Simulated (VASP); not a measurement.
# RbCl (Fm-3m) in VASP: notebook

The runs below take RbCl through single point, relaxation of cell and atoms, with RPBE.

All numbers are computed with VASP 6.6.1; they aren't measurements. Logs are shortened: lines on timing, memory, paths and dates and some standing lists are left out, and cuts for length are marked.

## Step 1: The cell of the first run

The structure is cubic, space group Fm-3m (No. 225). Conventional cell: a = 6.915 Å, b = 6.915 Å, c = 6.915 Å, α = 90.00°, β = 90.00°, γ = 90.00°. Rb (site symmetry m-3m) has 6 Cl at 3.46 Å within 4.5 Å. Cl (site symmetry m-3m) has 6 Rb at 3.46 Å within 4.5 Å.

## Step 2: Single point, RPBE

INCAR reads:

```
PREC = Accurate
ENCUT = 520
EDIFF = 1E-6
ISMEAR = 0
SIGMA = 0.02
LREAL = False
LASPH = True
NELM = 60
ALGO = Normal
ISIF = 2
LWAVE = False
LCHARG = True
GGA = RP
LELF = True
LVHAR = True
NBANDS = 15
```

KPOINTS reads:

```
Automatic mesh
0
Gamma
  6 6 6
```

POSCAR reads:

```
RbCl
1.0
    0.0000000000      3.4572560376      3.4572560376
    3.4572560376      0.0000000000      3.4572560376
    3.4572560376      3.4572560376      0.0000000000
Rb Cl
1 1
Direct
    0.0000000000      0.0000000000      0.0000000000
    0.5000000000      0.5000000000      0.5000000000
```

Potentials or basis: VASP PAW PBE potentials, release 64 (Rb_sv, Cl).

Run with:

```sh
cat potpaw_PBE.64/Rb_sv/POTCAR potpaw_PBE.64/Cl/POTCAR > POTCAR
mpirun -np 1 vasp_std > vasp.out
```

OUTCAR:

```text
PREC = Accurate
   ENCUT = 520
   EDIFF = 1E-6
   ISMEAR = 0
   LREAL = False
   LASPH = True
   NELM = 60
   ISIF = 2
   GGA = RP

 ion  position               nearest neighbor table
   1  0.000  0.000  0.000-   2 3.46   2 3.46   2 3.46   2 3.46   2 3.46   2 3.46
   2  0.500  0.500  0.500-   1 3.46   1 3.46   1 3.46   1 3.46   1 3.46   1 3.46

  LATTYP: Found a face centered cubic cell.
 ALAT       =     6.9145120752

  Lattice vectors:

 A1 = (   0.0000000000,   3.4572560376,   3.4572560376)
 A2 = (   3.4572560376,   0.0000000000,   3.4572560376)
 A3 = (   3.4572560376,   3.4572560376,   0.0000000000)

Analysis of symmetry for initial positions (statically):
=====================================================================
 Subroutine PRICEL returns:
 Original cell was already a primitive cell.

 Routine SETGRP: Setting up the symmetry group for a
 face centered cubic supercell.

 Subroutine GETGRP returns: Found 48 space group operations
 (whereof 48 operations were pure point group operations)
 out of a pool of 48 trial point group operations.

The static configuration has the point symmetry O_h .

Analysis of symmetry for dynamics (positions and initial velocities):
=====================================================================
 Subroutine PRICEL returns:
 Original cell was already a primitive cell.

 Routine SETGRP: Setting up the symmetry group for a
 face centered cubic supercell.

 Subroutine GETGRP returns: Found 48 space group operations
 (whereof 48 operations were pure point group operations)
 out of a pool of 48 trial point group operations.

The dynamic configuration has the point symmetry O_h .

 Subroutine INISYM returns: Found 48 space group operations
 (whereof 48 operations are pure point group operations),
 and found     1 'primitive' translations

----------------------------------------------------------------------------------------

                                     Primitive cell

  volume of cell :      82.6465

  direct lattice vectors                    reciprocal lattice vectors
     0.000000000  3.457256038  3.457256038    -0.144623364  0.144623364  0.144623364
     3.457256038  0.000000000  3.457256038     0.144623364 -0.144623364  0.144623364
     3.457256038  3.457256038  0.000000000     0.144623364  0.144623364 -0.144623364

  length of vectors
     4.889298377  4.889298377  4.889298377     0.250495015  0.250495015  0.250495015

  position of ions in fractional coordinates (direct lattice)
     0.000000000  0.000000000  0.000000000
     0.500000000  0.500000000  0.500000000

  ion indices of the primitive-cell ions
   primitive index   ion index
                 1           1
                 2           2

----------------------------------------------------------------------------------------

 KPOINTS: Automatic mesh

Automatic generation of k-mesh.
 Grid dimensions read from file:
 generate k-points for:    6    6    6

 Generating k-lattice:

  Cartesian coordinates                     Fractional coordinates (reciprocal lattice)
    -0.024103894  0.024103894  0.024103894     0.166666667  0.000000000  0.000000000
     0.024103894 -0.024103894  0.024103894     0.000000000  0.166666667  0.000000000
     0.024103894  0.024103894 -0.024103894     0.000000000  0.000000000  0.166666667

  Length of vectors
     0.041749169  0.041749169  0.041749169

  Shift w.r.t. Gamma in fractional coordinates (k-lattice)
     0.000000000  0.000000000  0.000000000

 Subroutine IBZKPT returns following result:
 ===========================================

 Found     16 irreducible k-points:

 Following reciprocal coordinates:
            Coordinates               Weight
  0.000000  0.000000  0.000000      1.000000
  0.166667  0.000000  0.000000      8.000000
  0.333333  0.000000  0.000000      8.000000
  0.500000  0.000000  0.000000      4.000000
  0.166667  0.166667  0.000000      6.000000
  0.333333  0.166667  0.000000     24.000000
[... 8 lines left out ...]
 -0.333333  0.333333  0.166667     24.000000
 -0.333333  0.500000  0.166667     12.000000
   k-points           NKPTS =     16   k-points in BZ     NKDIM =     16   number of bands    NBANDS=     15
   number of dos      NEDOS =    301   number of ions     NIONS =      2
   total plane-waves  NPLWV =  46656
   dimension x,y,z NGX =    36 NGY =   36 NGZ =   36
   dimension x,y,z NGXF=    72 NGYF=   72 NGZF=   72
   ions per type =               1   1
   NGX,Y,Z   is equivalent  to a cutoff of  12.24, 12.24, 12.24 a.u.
   NGXF,Y,Z  is equivalent  to a cutoff of  24.48, 24.48, 24.48 a.u.
 SYSTEM =  unknown system
   PREC   = accura    normal or accurate (medium, high low for compatibility)
   ISTART =      0    job   : 0-new  1-cont  2-samecut
   ICHARG =      2    charge: 1-file 2-atom 10-const
   ISPIN  =      1    spin polarized calculation?
   LNONCOLLINEAR =      F non collinear calculations
   LSORBIT =      F    spin-orbit coupling
   LASPH  =      T    aspherical Exc in radial PAW
   ENCUT  =  520.0 eV  38.22 Ry    6.18 a.u.   9.09  9.09  9.09*2*pi/ulx,y,z
   NELM   =     60;   NELMIN=  2; NELMDL= -5     # of ELM steps
   EDIFF  = 0.1E-05   stopping-criterion for ELM
   LREAL  =      F    real-space projection
   EDIFFG = 0.1E-04   stopping-criterion for IOM
   NSW    =      0    number of steps for IOM
   IBRION =     -1    ionic relax: 0-MD 1-quasi-New 2-CG
   NFREE  =      0    steps in history (QN), initial steepest desc. (CG)
   ISIF   =      2    stress and relaxation
   ISYM   =      2    0-nonsym 1-usesym 2-fastsym
   POTIM  = 0.5000    time-step for ionic-motion
   TEBEG  =    0.0;   TEEND  =   0.0 temperature during run
   PSTRESS=    0.0 pullay stress
   NELECT =      16.0000    total number of electrons
   NUPDOWN=      -1.0000    fix difference up-down
   EMIN   =  10.00;   EMAX   =-10.00  energy-range for DOS
   EFERMI =   0.00;   METHOD = LEGACY
   ISMEAR =     0;   SIGMA  =   0.02  broadening in eV -4-tet -1-fermi 0-gaus
   EFERMI_NEDOS =   21; number of points for ismear=-14 and -15
   IALGO  =     38    algorithm
   IMIX   =      4    mixing-type and parameters
     AMIX     =   0.40;   BMIX     =  1.00
     AMIX_MAG =   1.60;   BMIX_MAG =  1.00
  volume/ion in A,a.u.               =      41.32       278.86
  Fermi-wavevector in a.u.,A,eV,Ry     =   0.947051  1.789667 12.203137  0.896905
  Thomas-Fermi vector in A             =   2.075107
   LORBIT       =      0    0 simple, 1 ext, 2 COOP (PROOUT), +10 PAW based schemes
   GGA     = RP    functional components
   LHFCALC =     F    Hartree Fock is set to
   AEXX    =    0.0000 exact exchange contribution
   IVDW    =     0    specifies the selected vdW correction
   LEPSILON=     F    determine dielectric tensor
   LRPA    =     F    only Hartree local field effects (RPA)
 non-spin polarized calculation
 Gauss-broadening in eV      SIGMA  =   0.02
  energy-cutoff  :      520.00
  volume of cell :       82.65
 maximum number of plane-waves:      2252
   NGX = 19   NGY = 19   NGZ = 19

 number of electron      16.0000001 magnetization

 Free energy of the ion-electron system (eV)
  ---------------------------------------------------
  ext. energy  EPLUGINS =         0.00000000
  ---------------------------------------------------
  free energy    TOTEN  =        -6.38325103 eV

  energy without entropy =       -6.38325103  energy(sigma->0) =       -6.38325103

 E-fermi :  -2.0602     XC(G=0):  -6.4325

 val. band max:       -2.2279252988   @ k =   0.0000   0.0000   0.0000
 cond. band min:       2.6332391061   @ k =   0.0000   0.0000   0.0000
 fundamental gap:      4.8611644050
 Fermi energy:        -2.0601676205

 k-point     1 :       0.0000    0.0000    0.0000
  band No.  band energies     occupation
      1     -26.5860      2.00000
      2     -14.1122      2.00000
      3     -10.6409      2.00000
      4     -10.6409      2.00000
      5     -10.6409      2.00000
      6      -2.2279      2.00000
      7      -2.2279      2.00000
      8      -2.2279      2.00000
      9       2.6332      0.00000
     10       5.8019      0.00000
     11       5.8019      0.00000
     12       5.8019      0.00000
     13       6.6528      0.00000
     14       6.6528      0.00000
     15       9.7488      0.00000

 k-point     2 :       0.1667    0.0000    0.0000
  band No.  band energies     occupation
      1     -26.5842      2.00000
      2     -14.1194      2.00000
      3     -10.6431      2.00000
      4     -10.6431      2.00000
      5     -10.6393      2.00000
      6      -2.4096      2.00000
      7      -2.2854      2.00000
      8      -2.2854      2.00000
      9       3.1542      0.00000
     10       5.6387      0.00000
     11       6.0933      0.00000
     12       6.0933      0.00000
     13       6.9665      0.00000
     14       6.9665      0.00000
     15      10.6242      0.00000

 k-point     3 :       0.3333    0.0000    0.0000
  band No.  band energies     occupation
      1     -26.5808      2.00000
      2     -14.1337      2.00000
      3     -10.6476      2.00000
      4     -10.6476      2.00000
      5     -10.6362      2.00000
      6      -2.7192      2.00000
      7      -2.3958      2.00000
      8      -2.3958      2.00000
      9       4.3569      0.00000
     10       5.5369      0.00000
     11       6.8792      0.00000
     12       6.8792      0.00000
     13       7.7823      0.00000
     14       7.7823      0.00000
     15       9.7675      0.00000
[... 199 lines left out ...]
 k-point    15 :      -0.3333    0.3333    0.1667
  band No.  band energies     occupation
      1     -26.5775      2.00000
      2     -14.1076      2.00000
      3     -10.7143      2.00000
      4     -10.7116      2.00000
      5     -10.6402      2.00000
      6      -2.6292      2.00000
      7      -2.4447      2.00000
      8      -2.4323      2.00000
      9       5.4055      0.00000
     10       5.4392      0.00000
     11       6.8442      0.00000
     12       6.8829      0.00000
     13       8.2400      0.00000
     14       8.6941      0.00000
     15       9.1619      0.00000

 k-point    16 :      -0.3333    0.5000    0.1667
  band No.  band energies     occupation
      1     -26.5770      2.00000
      2     -14.0919      2.00000
      3     -10.7558      2.00000
      4     -10.7150      2.00000
      5     -10.6529      2.00000
      6      -2.4882      2.00000
      7      -2.4854      2.00000
      8      -2.3901      2.00000
      9       4.8219      0.00000
     10       6.0848      0.00000
     11       6.1248      0.00000
     12       7.1074      0.00000
     13       8.1437      0.00000
     14       8.8763      0.00000
     15       9.3040      0.00000

------------------------ aborting loop because EDIFF is reached ----------------------------------------

  FORCE on cell =-STRESS in cart. coord.  units (eV):
  Direction    XX          YY          ZZ          XY          YZ          ZX
  --------------------------------------------------------------------------------------
  -------------------------------------------------------------------------------------
  Total        0.0002883      0.0002883      0.0002883      0.0000000      0.0000000      0.0000000
  in kB        0.0055894      0.0055894      0.0055894      0.0000000      0.0000000      0.0000000
  external PRESSURE =       0.0055894 kB  Pullay stress =       0.0000000 kB

 VOLUME and BASIS-vectors are now :
 -----------------------------------------------------------------------------
  energy-cutoff  :      520.00
  volume of cell :       82.65
      direct lattice vectors                 reciprocal lattice vectors
     0.000000000  3.457256038  3.457256038    -0.144623364  0.144623364  0.144623364
     3.457256038  0.000000000  3.457256038     0.144623364 -0.144623364  0.144623364
     3.457256038  3.457256038  0.000000000     0.144623364  0.144623364 -0.144623364

 POSITION                                       TOTAL-FORCE (eV/Angst)
 -----------------------------------------------------------------------------------
      0.00000      0.00000      0.00000        -0.000000      0.000000     -0.000000
      3.45726      3.45726      3.45726         0.000000     -0.000000      0.000000
 -----------------------------------------------------------------------------------
    total drift:                                0.000000      0.000000      0.000000

  FREE ENERGIE OF THE ION-ELECTRON SYSTEM (eV)
  ---------------------------------------------------
  free  energy   TOTEN  =        -6.3832510326 eV

  energy  without entropy=       -6.3832510326  energy(sigma->0) =       -6.38325103
```

Run time: 24 s. Hardware: 1 thread of Intel Xeon 8259CL, shared host; peak memory 0.21 GiB.

Results:

```
Free energy            : -6.3833 eV
Pressure               : 0.0 GPa
Band gap on the k mesh : 4.86 eV, direct
```

Levels at points of the mesh, in eV from the valence-band top:
```
           k point  band 5  band 6  band 7  band 8  band 9  band 10  band 11  band 12
(0.00, 0.00, 0.00)   -8.41    0.00    0.00    0.00    4.86     8.03     8.03     8.03
(0.50, 0.00, 0.00)   -8.41   -0.63   -0.22   -0.22    7.53     7.66     9.74     9.74
(0.50, 0.50, 0.00)   -8.47   -0.30   -0.10   -0.10    6.49     7.65     9.21     9.80
```

Caveat: the PAW data sets were made with another functional, which shifts forces and pressure a little.

## Step 3: Relaxation of cell and atoms, RPBE

This run uses another cell than the first one, of 35.60 Å³/atom, 0.861 times its volume.

INCAR reads:

```
PREC = Accurate
ENCUT = 600
EDIFF = 1E-6
ISMEAR = 0
SIGMA = 0.02
LREAL = F
LASPH = T
NELM = 60
ALGO = Normal
ISIF = 3
LWAVE = F
LCHARG = F
GGA = RP
IBRION = 2
NSW = 80
EDIFFG = -0.005
```

KPOINTS is that of step 2.

POSCAR reads:

```
RbCl
1.0
    0.0000000000      3.2895000000      3.2895000000
    3.2895000000      0.0000000000      3.2895000000
    3.2895000000      3.2895000000      0.0000000000
Rb Cl
1 1
Direct
    0.0000000000      0.0000000000      0.0000000000
    0.5000000000      0.5000000000      0.5000000000
```

Potentials or basis: VASP PAW PBE potentials, release 64 (Rb_sv, Cl).

Run with:

```sh
cat potpaw_PBE.64/Rb_sv/POTCAR potpaw_PBE.64/Cl/POTCAR > POTCAR
mpirun -np 1 vasp_std > vasp.out
```

It took 1.9 min on 1 thread of Intel Xeon 8259CL, shared host; peak memory 0.25 GiB.

Results (log left out):

```yaml
Free_energy: -6.3827 eV
Relaxed_volume: 41.35 Å³/atom
Relaxed_cell: a = 4.890 Å, b = 4.890 Å, c = 4.890 Å, α = 60.00°, β = 60.00°, γ = 60.00°
Space_group_after_relaxing_to_0.05_Å: Fm-3m (No. 225)
Energy_gained_by_relaxing: 36.7 meV/atom
Ionic_steps: 5
Pressure_after_relaxing: 0.0 GPa
Band_gap_on_the_k_mesh: 4.86 eV, direct
```

The path:
| step | energy change (eV) | largest force (eV/Å) | pressure (GPa) | volume (Å³) |
| --- | --- | --- | --- | --- |
| 1 | 0.0000 | 0.0000 | 2.36 | 71.19 |
| 2 | -0.0562 | 0.0000 | 0.99 | 76.72 |
| 3 | -0.0674 | 0.0000 | -0.47 | 86.63 |
| 4 | -0.0733 | 0.0000 | -0.05 | 83.09 |
| 5 | -0.0734 | 0.0000 | 0.00 | 82.69 |

Final structure:
```
Rb Cl
1.0
     0.00000    3.45787    3.45787
     3.45787    0.00000    3.45787
     3.45787    3.45787    0.00000
Rb Cl
1 1
Direct
  0.00000 0.00000 0.00000
  0.50000 0.50000 0.50000
```

Levels at points of the mesh, in eV from the valence-band top:
| k point | band 4 | band 5 | band 6 | band 7 | band 8 | band 9 | band 10 | band 11 | band 12 |
| --- | --- | --- | --- | --- | --- | --- | --- | --- | --- |
| (0.00, 0.00, 0.00) | -8.41 | -8.41 | 0.00 | 0.00 | 0.00 | 4.86 | 8.03 | 8.03 | 8.03 |
| (0.50, 0.00, 0.00) | -8.42 | -8.41 | -0.63 | -0.22 | -0.22 | 7.53 | 7.65 | 9.74 | 9.74 |
| (0.50, 0.50, 0.00) | -8.47 | -8.47 | -0.30 | -0.10 | -0.10 | 6.49 | 7.65 | 9.21 | 9.80 |

Caveat: the volume moved by over 15 % at a fixed basis, so the end points are rough; the PAW data sets were made with another functional, which shifts forces and pressure a little; the volume moved by +16 % from the deposited cell, more than functionals usually miss.
